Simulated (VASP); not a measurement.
# BAs: training a machine-learned force field on the fly

BAs, F-43m (no. 216), 32 atoms in the cell. PBE, on-the-fly training of a machine-learned force field; PAW potentials As, B (PBE set).

Ensemble: NpT.

## Input

INCAR.step1:
```
SYSTEM = BAs
GGA = PE ; PREC = Normal
ENCUT = 420 ; EDIFF = 1E-5
NELM = 60 ; ALGO = Normal
LREAL = Auto ; LASPH = .True.
ISMEAR = 0 ; SIGMA = 0.05
ISYM = 0 ; LWAVE = .False.
LCHARG = .False. ; IBRION = 0
NSW = 2500 ; POTIM = 1.0
TEBEG = 210 ; TEEND = 910
MDALGO = 3 ; ISIF = 3
LANGEVIN_GAMMA = 10 10 ; LANGEVIN_GAMMA_L = 10
PMASS = 100 ; RANDOM_SEED = 992877 0 0
ML_LMLFF = .True. ; ML_MODE = train
KPAR = 4 ; NCORE = 2
```

INCAR.step2:
```
SYSTEM = BAs
GGA = PE ; PREC = Normal
ENCUT = 420 ; EDIFF = 1E-5
NELM = 60 ; ALGO = Normal
LREAL = Auto ; LASPH = .True.
ISMEAR = 0 ; SIGMA = 0.05
ISYM = 0 ; LWAVE = .False.
LCHARG = .False. ; ML_LMLFF = .True.
ML_MODE = refit ; KPAR = 4
NCORE = 2
```

KPOINTS:
```
k-points
0
Monkhorst-Pack
  2 2 2
```

POSCAR:
```
BAs
1.0
    0.0000000000      4.7770000000      4.7770000000
    4.7770000000      0.0000000000      4.7770000000
    9.5540000000      9.5540000000      0.0000000000
As B
16 16
Direct
    0.3750000000      0.3750000000      0.1875000000
    0.3750000000      0.3750000000      0.4375000000
    0.3750000000      0.3750000000      0.6875000000
    0.3750000000      0.3750000000      0.9375000000
    0.3750000000      0.8750000000      0.1875000000
    0.3750000000      0.8750000000      0.4375000000
    0.3750000000      0.8750000000      0.6875000000
    0.3750000000      0.8750000000      0.9375000000
    0.8750000000      0.3750000000      0.1875000000
    0.8750000000      0.3750000000      0.4375000000
    0.8750000000      0.3750000000      0.6875000000
    0.8750000000      0.3750000000      0.9375000000
    0.8750000000      0.8750000000      0.1875000000
    0.8750000000      0.8750000000      0.4375000000
    0.8750000000      0.8750000000      0.6875000000
    0.8750000000      0.8750000000      0.9375000000
    0.0000000000      0.0000000000      0.0000000000
    0.0000000000      0.0000000000      0.2500000000
    0.0000000000      0.0000000000      0.5000000000
    0.0000000000      0.0000000000      0.7500000000
    0.0000000000      0.5000000000      0.0000000000
    0.0000000000      0.5000000000      0.2500000000
    0.0000000000      0.5000000000      0.5000000000
    0.0000000000      0.5000000000      0.7500000000
    0.5000000000      0.0000000000      0.0000000000
    0.5000000000      0.0000000000      0.2500000000
    0.5000000000      0.0000000000      0.5000000000
    0.5000000000      0.0000000000      0.7500000000
    0.5000000000      0.5000000000      0.0000000000
    0.5000000000      0.5000000000      0.2500000000
    0.5000000000      0.5000000000      0.5000000000
    0.5000000000      0.5000000000      0.7500000000
```

Commands (each step's output is kept before the next begins):
```
cat potpaw_PBE.64/As/POTCAR potpaw_PBE.64/B/POTCAR > POTCAR
cp INCAR.step1 INCAR
mpirun -np 8 vasp_std > vasp.out
cp ML_ABN ../ML_AB1
cp ML_FFN ../ML_FFB
cp ML_ABN ML_AB
cp INCAR.step2 INCAR
mpirun -np 8 vasp_std > vasp.out
cp ML_FFN ../ML_FF
```

## Result

- Force error on the training data (eV/Å): 0.0156
- Energy error on the training data (eV/atom): 0.00029
- Steps with first-principles forces: 79
- Steps in all: 2500

Stages of the training:

| From (K) | To (K) | Steps | With first-principles forces | Force error (eV/Å) |
|---|---|---|---|---|
| 210 | 910 | 2500 | 79 | 0.0171 |

The force field was trained in 2500 steps, 79 of them with a first-principles calculation.

VASP 6.6.1 took 2784 s on 8 cores (Intel Xeon Platinum 8275CL @ 3.00GHz (Skylake/Cascade Lake)), a shared host.
